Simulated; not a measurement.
**AlCu$_{3}$: course of a relaxation**

Level of theory: DFT PBE, scalar-relativistic, plane waves, PAW. (420 eV cutoff, 12×12×12 k-mesh, Gaussian smearing of 0.10 eV, no spin polarisation)

What was changed: relaxed at -2 GPa.

Command:

```bash
dft run input.yaml --threads 1 --pin off --max-ram 2560MiB --backend cpu --events-out ev --progress --plain --runs-dir out
```

Input:

```yaml
crystal:
  lattice:
    - [0.0, 2.9459108177, 2.9459108177]
    - [2.9459108177, 0.0, 2.9459108177]
    - [2.9459108177, 2.9459108177, 0.0]
  atoms:
    - { symbol: Al, position: [0.0, 0.0, 0.0] }
    - { symbol: Cu, position: [0.5, 0.5, 0.5] }
    - { symbol: Cu, position: [0.25, 0.25, 0.25] }
    - { symbol: Cu, position: [0.75, 0.75, 0.75] }
basis:
  ecutwfc: 420
kpoints:
  mp_grid: { grid: [12, 12, 12] }
hamiltonian:
  xc: pbe
scf:
  occupations: { method: gaussian, width: 0.1 }
output:
  forces: true
  stress: true
  eigenvalues: true
relax:
  adjacent_minimum: "off"
  f_tol: 0.008
  max_steps: 50
  cell: { stress_tol: 0.08, p_target: -2.0 }
```

F is the free energy. Steps run on the plane waves of an earlier cell, but the last one, and at times one on the way, on a freshly chosen basis, so a repeated geometry can differ a little in energy. The relaxation lowers the enthalpy F + PV at the target pressure, so F itself can rise.

Steps:

```tsv
step	F − F(1) (eV)	largest force component (eV/Å)	V (Å³/atom)	P (GPa)
1	0.0000	0.000	12.783	-2.44
2	-0.0017	0.000	12.755	-2.17
3	-0.0027	0.000	12.737	-2.00
4	-0.0025	0.000	12.737	-2.00
```

Relaxed structure:

```yaml
crystal:
  lattice:
    - [0.00000, 2.94238, 2.94238]
    - [2.94238, 0.00000, 2.94238]
    - [2.94238, 2.94238, 0.00000]
  atoms:
    - { symbol: Al, position: [0.00000, 0.00000, 0.00000] }
    - { symbol: Cu, position: [0.50000, 0.50000, 0.50000] }
    - { symbol: Cu, position: [0.25000, 0.25000, 0.25000] }
    - { symbol: Cu, position: [0.75000, 0.75000, 0.75000] }
```

The structure is cubic, space group Fm-3m (No. 225). Conventional cell: a = 5.885 Å, b = 5.885 Å, c = 5.885 Å, α = 90.00°, β = 90.00°, γ = 90.00°. Al (site symmetry m-3m) has 8 Cu at 2.55 Å as nearest neighbours. Around Cu (site symmetry m-3m) lie 8 Cu at 2.55 Å. Cu (site symmetry -43m) has 4 Al at 2.55 Å and 4 Cu at 2.55 Å as nearest neighbours.

The run converged. It took 27 s on 1 thread of Arm Neoverse V2 (shared host), peak memory 0.39 GiB.